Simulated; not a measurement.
**ZnSnP2: ab initio molecular dynamics**

This session takes ZnSnP2 and sets out to follow short trajectories in a supercell.

Method: DFT PBE, scalar-relativistic, plane waves, PAW.

## (1) The starting structure

The structure is tetragonal, space group I-42d (No. 122). Conventional cell: a = 5.648 Å, b = 5.648 Å, c = 11.324 Å, α = 90.00°, β = 90.00°, γ = 90.00°. Around Zn (site symmetry -4) lie 4 P at 2.38 Å. Around Sn (site symmetry -4) lie 4 P at 2.52 Å. P (site symmetry 2) has 2 Zn at 2.38 Å and 2 Sn at 2.52 Å as nearest neighbours.

Structure file:

```
Zn Sn P
1.0
    -2.82375    2.82375    5.66217
     2.82375   -2.82375    5.66217
     2.82375    2.82375   -5.66217
Zn Sn P
2 2 4
Direct
  0.75000 0.25000 0.50000
  0.00000 0.00000 0.00000
  0.25000 0.75000 0.50000
  0.50000 0.50000 0.00000
  0.37500 0.35362 0.47862
  0.64638 0.12500 0.02138
  0.10362 0.62500 0.97862
  0.87500 0.89638 0.52138
```

Source of the structure: the Materials Project (structure only).

## (2) Quick check of gap, pressure and forces

input.yaml

```yaml
crystal:
  lattice:
    - [-2.823750704, 2.823750704, 5.6621699048]
    - [2.823750704, -2.823750704, 5.6621699048]
    - [2.823750704, 2.823750704, -5.6621699048]
  atoms:
    - { symbol: Zn, position: [0.75, 0.25, 0.5] }
    - { symbol: Zn, position: [0.0, 0.0, 0.0] }
    - { symbol: Sn, position: [0.25, 0.75, 0.5] }
    - { symbol: Sn, position: [0.5, 0.5, 0.0] }
    - { symbol: P, position: [0.375, 0.35362308, 0.47862308] }
    - { symbol: P, position: [0.64637692, 0.125, 0.02137692] }
    - { symbol: P, position: [0.10362308, 0.625, 0.97862308] }
    - { symbol: P, position: [0.875, 0.89637692, 0.52137692] }
basis:
  ecutwfc: 420
kpoints:
  mp_grid: { grid: [4, 4, 4] }
hamiltonian:
  xc: pbe
scf:
  occupations: { method: gaussian, width: 0.1 }
output:
  forces: true
  stress: true
  eigenvalues: true
```

On the command line:

```sh
$ dft run input.yaml --threads 4 --pin off --max-ram 5120MiB --backend cpu --events-out ev --progress --plain --runs-dir out
```

Log, shortened:

```text
[...]
SCF converged after 7 iterations
Free energy (F): -21710.849519 eV
[...]
E sigma→0 (E₀):  -21710.849519 eV
Fermi energy:    7.725377 eV
[...]
--- Forces (eV/Å), atoms counted from 1 ---
  atom   1  Zn     0.00000000     0.00000000    -0.00000000
  atom   2  Zn     0.00000000    -0.00000000    -0.00000000
  atom   3  Sn     0.00000000     0.00000000     0.00000000
  atom   4  Sn     0.00000000    -0.00000000     0.00000000
  atom   5  P     -0.10826168     0.00000000     0.00000000
  atom   6  P     -0.00000000     0.10826168     0.00000000
  atom   7  P     -0.00000000    -0.10826168     0.00000000
  atom   8  P      0.10826168    -0.00000000     0.00000000
[...]
--- Stress (GPa, compression-positive) ---
        2.112199      -0.000000       0.000000
        0.000000       2.112199       0.000000
        0.000000       0.000000       2.044937
  P = ⅓ Tr σ = 2.0898 GPa (20.898 kbar)
--- Band table (eV; the first three rows and the last of 13) ---
[...]
```

It took 2.2 s on 4 threads of an x86-64 CPU, shared host; peak memory 0.71 GiB.

No relaxation comes first: the listed cell is the starting point.

## (3) Reference: the perfect supercell

input.yaml

```yaml
crystal:
  lattice:
    - [2.823750704, -2.823750704, 5.6621699048]
    - [2.823750704, -2.823750704, -5.6621699048]
    - [5.647501408, 5.647501408, 0.0]
  atoms:
    - { symbol: Zn, position: [0.0, 0.5, 0.25] }
    - { symbol: Zn, position: [0.5, 0.0, 0.75] }
    - { symbol: Zn, position: [0.0, 0.0, 0.0] }
    - { symbol: Zn, position: [0.5, 0.5, 0.5] }
    - { symbol: Sn, position: [0.5, 0.0, 0.25] }
    - { symbol: Sn, position: [0.0, 0.5, 0.75] }
    - { symbol: Sn, position: [0.5, 0.5, 0.0] }
    - { symbol: Sn, position: [0.0, 0.0, 0.5] }
    - { symbol: P, position: [0.11431154, 0.86431154, 0.23931154] }
    - { symbol: P, position: [0.61431154, 0.36431154, 0.73931154] }
    - { symbol: P, position: [0.11431154, 0.36431154, 0.01068846] }
    - { symbol: P, position: [0.61431154, 0.86431154, 0.51068846] }
    - { symbol: P, position: [0.13568846, 0.38568846, 0.48931154] }
    - { symbol: P, position: [0.63568846, 0.88568846, 0.98931154] }
    - { symbol: P, position: [0.63568846, 0.38568846, 0.26068846] }
    - { symbol: P, position: [0.13568846, 0.88568846, 0.76068846] }
  symmetry: { detect: false }
basis:
  ecutwfc: 420
kpoints:
  mp_grid: { grid: [2, 2, 2], shift: [0.5, 0.5, 0.5] }
hamiltonian:
  xc: pbe
scf:
  occupations: { method: gaussian, width: 0.1 }
output:
  forces: true
  stress: true
  eigenvalues: true
```

On the command line:

```sh
$ dft run input.yaml --threads 4 --pin off --max-ram 5120MiB --backend cpu --events-out ev --progress --plain --runs-dir out
```

Log, shortened:

```text
Warning: RAYON_NUM_THREADS=4 ignored (pool sized by the plan → 4); use --threads N
[...]
Pseudopotentials: kind: paw
Pseudopotential: Zn, paw, valence charge 12, recommended cutoff 420 eV (normal), Zn.paw
Pseudopotential: Sn, paw, valence charge 14, recommended cutoff 420 eV (normal), Sn.paw
Pseudopotential: P, paw, valence charge 5, recommended cutoff 420 eV (normal), P.paw
Functional definition: PBE
[...]
Crystal: 16 atoms, lattice volume = 361.182 Å³
Basis set: ecut = 420 eV, 7093 PW (Γ), exchange–correlation on 96×96×108 points (8 copies of the dense FFT grid, shifted against one another)
Bands: 88, of which v1, the nominal top of the filled ones, is band 72 counted from 1 (71 counted from 0)
Symmetry: 1 space group operations
k-points: 4 of 8 (time reversal used)
[...]
SCF iter   1: F=—  HF=-43421.786032 eV  |F-HF|=—  |Δ(HF+E_count)|=         —  Δρ=1.28e-3  dr2=5.90e-3  ethr=1.77e-3  ⟨swp⟩=9.8  Hψ=1804  notcnv=0
[...]
SCF iter   7: F=-43421.782376 eV  HF=-43421.782376 eV  |F-HF|=1.73e-8  |Δ(HF+E_count)|=   7.96e-7  Δρ=4.68e-6  dr2=8.44e-8  ethr=6.94e-11  ⟨swp⟩=11.0  Hψ=1884  notcnv=0
[...]
SCF converged after 7 iterations
Free energy (F): -43421.782376 eV
[...]
E sigma→0 (E₀):  -43421.782376 eV
Fermi energy:    7.840839 eV
[...]
--- Forces (eV/Å), atoms counted from 1 ---
  atom   1  Zn     0.00000123    -0.00000063     0.04713140
  atom   2  Zn    -0.00000067    -0.00000014     0.04713737
  atom   3  Zn    -0.00000470     0.00000023     0.04713322
  atom   4  Zn     0.00000560    -0.00000063     0.04713326
  atom   5  Sn    -0.00000119     0.00000066     0.06321255
  atom   6  Sn    -0.00000002     0.00000008     0.06320938
  atom   7  Sn     0.00000059    -0.00000369     0.06321237
  atom   8  Sn    -0.00000090     0.00000498     0.06321380
[...]
--- Stress (GPa, compression-positive) ---
        2.170903      -0.803678      -0.000000
       -0.803678       2.170901      -0.000000
       -0.000000      -0.000000       2.070796
  P = ⅓ Tr σ = 2.1375 GPa (21.375 kbar)
--- Band table (eV) ---
[...]
```

Wall time 3.4 s (4 threads of an x86-64 CPU, shared host); peak memory 1 GiB.

## (4) A trajectory at 200 K

27 steps of 3 fs with a Langevin thermostat, velocities drawn for 200 K, at 1.00 times the reference volume.

Changes to input.yaml since step 3:

```diff
@@ -22,3 +22,2 @@
     - { symbol: P, position: [0.13568846, 0.88568846, 0.76068846] }
-  symmetry: { detect: false }
 basis:
@@ -30,3 +29,5 @@
 scf:
-  occupations: { method: gaussian, width: 0.1 }
+  occupations: { method: fermi_dirac, width: 0.02 }
+  lower_state_search: "off"
+  convergence: { dr2_threshold: 1.0e-07 }
 output:
@@ -34,2 +35,9 @@
   stress: true
-  eigenvalues: true
+md:
+  timestep: 3.0
+  n_steps: 27
+  ensemble: nvt_langevin
+  temperature: 200.0
+  initial_velocities: maxwell_boltzmann
+  seed: 63150
+  friction: 0.005
```

On the command line:

```sh
$ dft run input.yaml --threads 4 --pin off --max-ram 5120MiB --backend cpu --events-out ev --progress --plain --runs-dir out
```

Log, shortened:

```text
Warning: md: disabling space-group detection — thermal motion breaks the input geometry's symmetry, so no spatial operation reduces the k-mesh or symmetrises the density; time reversal is kept, so that k and −k are solved as one point where they differ and the mesh holds both, and exact [...]
Warning: output.stress: scf.convergence.dr2_threshold = 1e-7 eV (the SCF's general default) is looser than the 1.6e-9 eV advised for a printed stress (1e-10 eV for each atom of the cell: 16). What an SCF threshold leaves in a stress goes as its square root, and in the free energy as the [...]
Warning: RAYON_NUM_THREADS=4 ignored (pool sized by the plan → 4); use --threads N
[...]
[... 5 set-up lines as earlier in the session ...]
[...]
Crystal: 16 atoms, lattice volume = 361.182 Å³
[...]
md step    26: t =    78.00 fs  T =   107.9 K  F+E_penalty+E_count = -43421.50233343 eV  E_kin = 0.223058 eV  P_inst = 2.2525 GPa  (5 SCF iters)
[...]
md step    27: t =    81.00 fs  T =   116.8 K  F+E_penalty+E_count = -43421.51654250 eV  E_kin = 0.241478 eV  P_inst = 2.2592 GPa  (6 SCF iters)
SCF converged after 6 iterations
Free energy (F): -43421.516542 eV
[...]
E sigma→0 (E₀):  -43421.516542 eV
Fermi energy:    7.823312 eV
[...]
--- Forces (eV/Å), atoms counted from 1 ---
  atom   1  Zn     0.12330056     0.47191038     0.17814157
  atom   2  Zn    -0.08095492     0.26177884     0.42487400
  atom   3  Zn     0.25418378    -0.13173514     0.12898349
  atom   4  Zn     0.02171203    -0.07967152     0.14288194
  atom   5  Sn    -0.04154159     0.46397790     0.22653910
  atom   6  Sn     1.23987139    -0.24747547     0.06276646
  atom   7  Sn     0.01631357    -0.35675970    -0.22549806
  atom   8  Sn     0.08825057    -0.26465044    -0.08574778
[...]
--- Stress (GPa, compression-positive) ---
        2.069534      -0.910988      -0.080254
       -0.910988       2.267166      -0.576289
       -0.080254      -0.576289       2.226545
  P = ⅓ Tr σ = 2.1877 GPa (21.877 kbar)
--- MD trajectory: 27 steps, t = 0.0 → 81.0 fs ---
  final state: T = 116.8 K   F+E_penalty+E_count = -43421.51654250 eV   E_kin = 0.241478 eV
```

Run time: 54 s. Hardware: 4 threads of an x86-64 CPU, shared host; peak memory 1.1 GiB.

## (5) Traces and frames

Step by step (energy changes from step 0; pressure with its kinetic part):

```csv
time (fs),T (K),potential (meV/atom),pressure (GPa)
0.0,188,0.0,2.3
3.0,190,0.4,2.3
6.0,181,2.0,2.3
9.0,170,4.4,2.3
12.0,161,7.5,2.3
15.0,132,10.9,2.3
18.0,111,14.0,2.3
21.0,96,16.8,2.3
24.0,81,19.4,2.3
27.0,72,21.1,2.3
30.0,69,21.5,2.3
33.0,73,20.7,2.3
36.0,87,19.1,2.3
39.0,103,16.9,2.2
42.0,131,14.5,2.2
45.0,145,12.4,2.1
48.0,169,10.7,2.1
51.0,179,9.9,2.1
54.0,186,10.0,2.1
57.0,170,10.9,2.1
60.0,155,12.3,2.1
63.0,143,14.0,2.1
66.0,132,15.7,2.2
69.0,118,16.9,2.2
72.0,109,17.5,2.2
75.0,99,17.8,2.2
78.0,108,17.5,2.3
81.0,117,16.6,2.3
```

Frames as positions (Å) and forces (eV/Å):

```xyz
16
Lattice="2.824 -2.824 5.662 2.824 -2.824 -5.662 5.647 5.647 0.000" Properties=species:S:1:pos:R:3:forces:R:3 pbc="T T T" time_fs=54.0 T_K=186
Zn    2.907    0.012   -2.787   -0.038   -0.195    0.076
Zn    5.672    2.752    2.808   -0.226    0.415    0.194
Zn    0.057   -0.024   -0.013   -0.147    0.016   -0.101
Zn    5.622   -0.021    0.052    0.007    0.070   -0.456
Sn    2.857   -0.061    2.802   -0.157    0.291   -0.170
Sn    5.599    2.839   -2.848    0.234   -0.144    0.393
Sn    2.882   -2.838    0.039   -0.446   -0.192   -0.875
Sn    2.788    2.903    0.036    0.201   -0.006   -0.142
P     4.107   -1.402   -4.274    0.255   -0.275    0.312
P     6.906    1.412    1.365    0.278   -0.110    0.116
P     1.446   -1.304   -1.459    0.088   -0.053    0.350
P     7.004   -1.252   -1.458    0.261   -0.199    0.115
P     4.226    1.318   -1.341   -0.036    0.148   -0.228
P     9.902    1.252   -1.448   -0.098   -0.123    0.175
P     4.436   -1.497    1.394   -0.106    0.492    0.521
P     7.208    1.452   -4.205   -0.070   -0.136   -0.280
16
Lattice="2.824 -2.824 5.662 2.824 -2.824 -5.662 5.647 5.647 0.000" Properties=species:S:1:pos:R:3:forces:R:3 pbc="T T T" time_fs=81.0 T_K=117
Zn    2.949   -0.060   -2.772    0.123    0.472    0.178
Zn    5.667    2.752    2.780   -0.081    0.262    0.425
Zn    0.049   -0.029   -0.011    0.254   -0.132    0.129
Zn    5.632   -0.025    0.002    0.022   -0.080    0.143
Sn    2.852   -0.096    2.794   -0.042    0.464    0.227
Sn    5.580    2.856   -2.796    1.240   -0.247    0.063
Sn    2.888   -2.840    0.021    0.016   -0.357   -0.225
Sn    2.788    2.922    0.056    0.088   -0.265   -0.086
P     4.139   -1.443   -4.226    0.169   -0.084   -0.266
P     6.949    1.345    1.407   -0.157    0.495   -0.487
P     1.499   -1.304   -1.454   -0.324   -0.077    0.509
P     6.982   -1.289   -1.452    0.489   -0.047   -0.072
P     4.301    1.383   -1.305   -0.849   -0.484   -0.209
P     9.982    1.223   -1.419   -0.912    0.010   -0.065
P     4.440   -1.467    1.471    0.184   -0.066   -0.339
P     7.216    1.446   -4.211   -0.220    0.137    0.075
```

Pair distribution functions g(r) over the second half, up to half the cell's height:

| r (Å) | P-Zn | P-Sn |
| --- | --- | --- |
| 2.15 | 0.0 | 0.0 |
| 2.25 | 0.1 | 0.0 |
| 2.35 | 19.6 | 0.0 |
| 2.45 | 5.8 | 4.5 |
| 2.55 | 0.0 | 17.9 |
| 2.65 | 0.0 | 0.0 |
| 2.75 | 0.0 | 0.0 |
| 2.85 | 0.0 | 0.0 |
| 2.95 | 0.0 | 0.0 |
| 3.05 | 0.0 | 0.0 |
| 3.15 | 0.0 | 0.0 |

## (6) The last frame on a finer mesh

input.yaml

```yaml
crystal:
  lattice:
    - [2.823750704, -2.823750704, 5.6621699048]
    - [2.823750704, -2.823750704, -5.6621699048]
    - [5.647501408, 5.647501408, 0.0]
  atoms:
    - { symbol: Zn, position: [0.021577933, 0.5112122502, 0.255824906] }
    - { symbol: Zn, position: [0.5035483432, 0.0126240193, 0.7453850512] }
    - { symbol: Zn, position: [0.005888839, 0.0079102747, 0.0017589523] }
    - { symbol: Zn, position: [0.5009527177, 0.5006325375, 0.4964392666] }
    - { symbol: Sn, position: [0.5077088641, 0.0143212079, 0.2440238124] }
    - { symbol: Sn, position: [0.9942983853, 0.4881334359, 0.7468387455] }
    - { symbol: Sn, position: [0.5089521404, 0.5051966072, 0.004246048] }
    - { symbol: Sn, position: [0.9930636731, 0.9831662235, 0.5055698168] }
    - { symbol: P, position: [0.1210351293, 0.8673432098, 0.2386634371] }
    - { symbol: P, position: [0.6203886993, 0.3718374064, 0.7343229473] }
    - { symbol: P, position: [0.1197764978, 0.3765386449, 0.0171894547] }
    - { symbol: P, position: [0.6040315534, 0.860516263, 0.5039804685] }
    - { symbol: P, position: [0.1431574706, 0.3736355495, 0.503260544] }
    - { symbol: P, position: [0.6502033377, 0.9008113697, 0.9919784965] }
    - { symbol: P, position: [0.6528762682, 0.3931635044, 0.2632129233] }
    - { symbol: P, position: [0.1389916703, 0.8826772434, 0.7668218067] }
basis:
  ecutwfc: 420
kpoints:
  mp_grid: { grid: [4, 4, 4] }
hamiltonian:
  xc: pbe
scf:
  occupations: { method: fermi_dirac, width: 0.02 }
output:
  forces: true
  stress: true
  eigenvalues: true
  populations: true
```

On the command line:

```sh
$ dft run input.yaml --threads 4 --pin off --max-ram 5120MiB --backend cpu --events-out ev --progress --plain --runs-dir out
```

Log, shortened:

```text
Warning: RAYON_NUM_THREADS=4 ignored (pool sized by the plan → 4); use --threads N
[...]
[... 5 set-up lines as earlier in the session ...]
[...]
Crystal: 16 atoms, lattice volume = 361.182 Å³
Basis set: ecut = 420 eV, 7093 PW (Γ), exchange–correlation on 96×96×108 points (8 copies of the dense FFT grid, shifted against one another)
Bands: 88, of which v1, the nominal top of the filled ones, is band 72 counted from 1 (71 counted from 0)
[... 1 set-up line as earlier in the session ...]
Space group: P1 (ITA 1), of the structure as read, at distance tolerance 7.1e-5 Å
k-points: 36 of 64 (time reversal used)
[...]
  atom   4  Zn     0.03226334    -0.08221308     0.09561100
  atom   5  Sn    -0.04509278     0.45845780     0.15992394
  atom   6  Sn     1.22464074    -0.23500661    -0.00773429
  atom   7  Sn     0.01294799    -0.34587212    -0.28455936
  atom   8  Sn     0.08951060    -0.25499350    -0.15023821
[...]
--- Stress (GPa, compression-positive) ---
        2.028683      -0.104856      -0.081423
       -0.104856       2.206229      -0.568497
       -0.081423      -0.568497       2.212831
  P = ⅓ Tr σ = 2.1492 GPa (21.492 kbar)
--- Band table (eV; the first three rows and the last of 36) ---
[...]
--- Löwdin populations: 16 sites ---
  site symbol       q [e]
     0     Zn     10.7535
     1     Zn     10.7621
     2     Zn     10.7509
     3     Zn     10.7421
     4     Sn     13.4513
     5     Sn     13.4469
     6     Sn     13.4674
     7     Sn     13.4713
     8      P      5.7480
     9      P      5.7376
    10      P      5.7529
    11      P      5.7454
    12      P      5.7446
    13      P      5.7479
    14      P      5.7286
    15      P      5.7474
  spilling = 0.008346 (of n_electrons = 144.000000)
```

Run time: 27 s. Hardware: 4 threads of an x86-64 CPU, shared host; peak memory 1.5 GiB.

Site by site:

| atom | Löwdin electrons |
| --- | --- |
| Zn1 | 10.75 |
| Zn2 | 10.76 |
| Zn3 | 10.75 |
| Zn4 | 10.74 |
| Sn5 | 13.45 |
| Sn6 | 13.45 |
| Sn7 | 13.47 |
| Sn8 | 13.47 |
| P9 | 5.75 |
| P10 | 5.74 |
| P11 | 5.75 |
| P12 | 5.75 |
| P13 | 5.74 |
| P14 | 5.75 |
| P15 | 5.73 |
| P16 | 5.75 |

The Löwdin counts miss 1.20 of the 144 electrons, which the atomic orbitals do not span, so they are no charges.

Against the trajectory's mesh the free energy moves by +4.1 meV/atom and the forces by up to 0.080 eV/Å.

## (7) Outcome

| quantity | value |
| --- | --- |
| mean temperature, second half (200 K run) | 140 K, spread 27 K |
| mean pressure, second half (200 K run) | 2.2 GPa |
| mean potential energy above the perfect cell (200 K run) | 14 meV/atom |
| mean square move, first to last frame (200 K run) | P 0.01, Sn 0.01, Zn 0.01 Å² |

In words: Over the second half of the 200 K run the temperature averages 140 K, with a standard deviation of 27 K. Among the stored frames no atom gets farther than 0.2 Å from its first place (drift of the whole removed), against a shortest distance of 2.38 Å, so within this short run the atoms stay near their sites. A harmonic crystal at 140 K would hold 17 meV/atom of potential energy; the run holds 14. The coarse mesh of the trajectory leaves force errors of up to 0.08 eV/Å. The trajectories are far too short for converged averages.
